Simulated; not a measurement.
An input (plane waves, PAW) for TlF that has something wrong with it:

```yaml
crystal:
  lattice:
    - [0.0, 2.784484176, 2.7880176568]
    - [2.7770254147, 0.0, 2.7880176568]
    - [2.7770254147, 2.784484176, 0.0]
  atoms:
    - { symbol: Tl, position: [0.0, 0.0, 0.0] }
    - { symbol: F, position: [0.5, 0.5, 0.5] }
basis:
  ecutwfc: 500
  ecutrho_ratio: 0
kpoints:
  mp_grid: { grid: [8, 8, 8] }
hamiltonian:
  xc: r2scan
scf:
  occupations: { method: gaussian, width: 0.05 }
  max_iter: 80
output:
  forces: true
  stress: true
```

Launched as:
```sh
dft run input.yaml --threads 4 --pin off --max-ram 7168MiB --backend cpu --events-out ev --progress --plain --runs-dir out
```

Problem. What is wrong with it?

Solution. A density cutoff under the waves'. Against the sound input: basis.ecutrho_ratio: 4 → 0 (the cap on iterations is only a precaution).

What the program printed:

```
Error: invalid value for `basis.ecutrho_ratio`: must be in [1, 1024]; got 0
```

The input was refused before any iteration. Cost: 0.12 s on 4 threads of AMD EPYC 9R45 96-Core Processor (Zen 5) (shared host), peak memory 0.11 GiB. The run before the change (r²SCAN, 500 eV, 8×8×8 mesh) gave:

| run | P (GPa) | gap on the mesh (eV) | cell moment (μB) | largest force component (eV/Å) |
| --- | --- | --- | --- | --- |
| sound | 0.0 | 2.38 | – | 0.000 |

The chain of runs began from a cell as deposited in COD, expanded in volume. The relaxation changed the space group from Fmmm to I4/mmm (read at 0.02 Å), so the results may not describe the measured structure. At a tolerance of 0.15 Å the relaxed cell reads as Fm-3m. The database's entry of this formula in the relaxed cell's space group, I4/mmm, not the entry of the start, has axes of 3.804 × 3.804 × 6.120 Å and 22.14 Å³/atom (1970), the relaxed one 3.940 × 3.940 × 5.554 Å and 21.56.

Of that run: Kohn–Sham gaps of semilocal functionals lie under measured ones, often by a third or more.
